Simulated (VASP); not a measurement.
Set up this calculation in VASP 6.6.1, as the native input.

* Task: single point
* Functional: PBEsol
* Potentials or basis: VASP PAW PBE potentials, release 64 (Li_sv, O)
* Cutoff: 520 eV
* k mesh: 8 × 8 × 8
* Occupations: gaussian, width 0.1 eV
* Spin: no spin polarisation
* Dipole correction: no
* Further INCAR settings: ALGO = Normal; EDIFF = 1e-07; NBANDS = 14

The structure of LiO2 lies in POSCAR:

```
LiO2
1.0
    0.0000000000      2.2769095359      2.2769095359
    2.2769095359      0.0000000000      2.2769095359
    2.2769095359      2.2769095359      0.0000000000
Li O
1 2
Direct
    0.0000000000      0.0000000000      0.0000000000
    0.2500000000      0.2500000000      0.2500000000
    0.7500000000      0.7500000000      0.7500000000
```

These files were run (other wordings do the same):

INCAR

```
SYSTEM = LiO2
ALGO = Normal ; EDIFF = 1E-7
ENCUT = 520 ; GGA = PS
ISIF = 2 ; ISMEAR = 0
LASPH = .True. ; LCHARG = .True.
LELF = .True. ; LREAL = .False.
LVHAR = .True. ; LWAVE = .False.
NBANDS = 14 ; NELM = 60
PREC = Accurate ; SIGMA = 0.1
```

KPOINTS

```
k-points
0
Gamma
  8 8 8
  0 0 0
```

Potentials or basis: VASP PAW PBE potentials, release 64 (Li_sv, O).

Command:

```sh
$ cat potpaw_PBE.64/Li_sv/POTCAR potpaw_PBE.64/O/POTCAR > POTCAR
$ mpirun -np 1 vasp_std > vasp.out
```

It gave:

| Property | Result |
| --- | --- |
| Band gap on the k mesh | none (metal or under the smearing width) |

Caveat: an odd number of electrons without spin polarisation forces a metal; a magnetic or distorted state may lie lower.

It used 4 s of CPU time on 1 thread of Intel(R) Xeon(R) Platinum 8559C (Emerald Rapids) (shared host), which was overloaded at the time.
